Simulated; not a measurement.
## WS2 with Se replacing S: Gradients around a point defect

Defect: Se replacing S, neutral cell, 24 atoms; a supercell of WS2 (space group P6_3/mmc) built from a structure deposited in the COD, with the ions relaxed around the defect (PBE).

```yaml
crystal:
  lattice:
    - [6.36000, 0.00000, 0.00000]
    - [-3.18000, 5.50792, 0.00000]
    - [0.00000, 0.00000, 12.50000]
  atoms:
    - { symbol: W, position: [0.16667, 0.33333, 0.24927] }
    - { symbol: W, position: [0.16653, 0.83326, 0.24908] }
    - { symbol: W, position: [0.66674, 0.33347, 0.24908] }
    - { symbol: W, position: [0.66674, 0.83326, 0.24908] }
    - { symbol: W, position: [0.33452, 0.16548, 0.75205] }
    - { symbol: W, position: [0.33452, 0.66905, 0.75205] }
    - { symbol: W, position: [0.83095, 0.16548, 0.75205] }
    - { symbol: W, position: [0.83333, 0.66667, 0.75202] }
    - { symbol: Se, position: [0.16667, 0.33333, 0.61332] }
    - { symbol: S, position: [0.16659, 0.83330, 0.62662] }
    - { symbol: S, position: [0.66670, 0.33341, 0.62662] }
    - { symbol: S, position: [0.66670, 0.83330, 0.62662] }
    - { symbol: S, position: [0.33324, 0.16676, 0.12366] }
    - { symbol: S, position: [0.33324, 0.66649, 0.12366] }
    - { symbol: S, position: [0.83351, 0.16676, 0.12366] }
    - { symbol: S, position: [0.83333, 0.66667, 0.12359] }
    - { symbol: S, position: [0.16667, 0.33333, 0.87564] }
    - { symbol: S, position: [0.16622, 0.83311, 0.87784] }
    - { symbol: S, position: [0.66689, 0.33378, 0.87784] }
    - { symbol: S, position: [0.66689, 0.83311, 0.87784] }
    - { symbol: S, position: [0.33360, 0.16640, 0.37455] }
    - { symbol: S, position: [0.33360, 0.66720, 0.37455] }
    - { symbol: S, position: [0.83280, 0.16640, 0.37455] }
    - { symbol: S, position: [0.83333, 0.66667, 0.37473] }
```

Sites (sets of like atoms) are named by element and the number of their first atom in this list.

The defect sits at fractional position (0.1667, 0.3333, 0.6133).

All values are calculated (DFT, PBE, plane waves and PAW, scalar-relativistic, 420 eV cutoff, Γ-centred 4×4×2 k-points, Fermi–Dirac smearing 0.01 eV), not measured.

C_Q = eQV_zz/h, which is 24.18 MHz for Q = 1 b and V_zz = 10²¹ V/m²; η = (V_xx − V_yy)/V_zz.

Moments used: Q(33S) = -69.40 mb. A dash for C_Q marks nuclei without such a moment.

The last gradient column comes from a run on the pure host: its own cell of 6 atoms at the same lattice, PBE, 12×12×3 k-points, ions relaxed with PBE. Small differences can come from the two k-meshes.

Problem. What gradients do the nuclei at and around the defect feel?

Solution. The run is not spin-polarised.

```
site  atoms alike  distance (Å)  to the next image (Å)  V_zz (10²¹ V/m²)     η  C_Q (MHz)  V_zz (η) in the pure host
  Se            1          0.00                   6.36             -5.73  0.00          –             S -4.57 (0.00)
  W5            3          2.54                   5.15            -17.13  0.07          –              -17.56 (0.00)
 S10            3          3.18                   3.18             -4.68  0.09       7.85               -4.57 (0.00)
 S17            1          3.28                   7.16             -4.60  0.00       7.72               -4.57 (0.00)
 S21            3          3.51                   5.70             -4.49  0.01       7.54               -4.57 (0.00)
  W8            1          4.06                   4.06            -17.18  0.00          –              -17.56 (0.00)
  W2            3          5.55                   5.55            -17.61  0.00          –              -17.56 (0.00)
 S16            1          7.14                   7.14             -4.57  0.00       7.68               -4.57 (0.00)
```

The nearest sites are listed, then the nearest (where missing) and the farthest of each element: 8 of 12 sites, with |V_zz| up to 17.55 on the others.

Against the pure host, among the host's own atoms, the gradient tensor moves most on W5 at 2.54 Å, by 2.99 along its most changed direction (V_zz from -17.56 to -17.13); on S16, the farthest listed (7.14 Å), it moves by 0.00.

The impurity has 3 W at 2.54 Å; also 7 S at 3.18–3.28 Å.

The defect repeats with the cell of 24 atoms, so it feels its images. S10, W8, W2 and S16 lie about as near to a second image as to the first, so V_zz and η there (zeros too) aren't those beside a lone defect. The relaxation keeps the site symmetry 3m of the start, so the impurity can move only along its axis; a start off the site could end lower. Without spin–orbit coupling the gradients at and beside W can be off by some per cent, at some sites by more.

Timing: of two timed runs behind this (inputs of 6 to 24 atoms), the shorter took 1.9 min of wall time and the longer 7.6 min, on one thread of Arm Neoverse N1. Launch command: `dft run input.yaml --threads 1 --pin off --max-ram 3072MiB --backend cpu --events-out ev --progress --plain --runs-dir out`. The machines were shared, and the program was a development build.
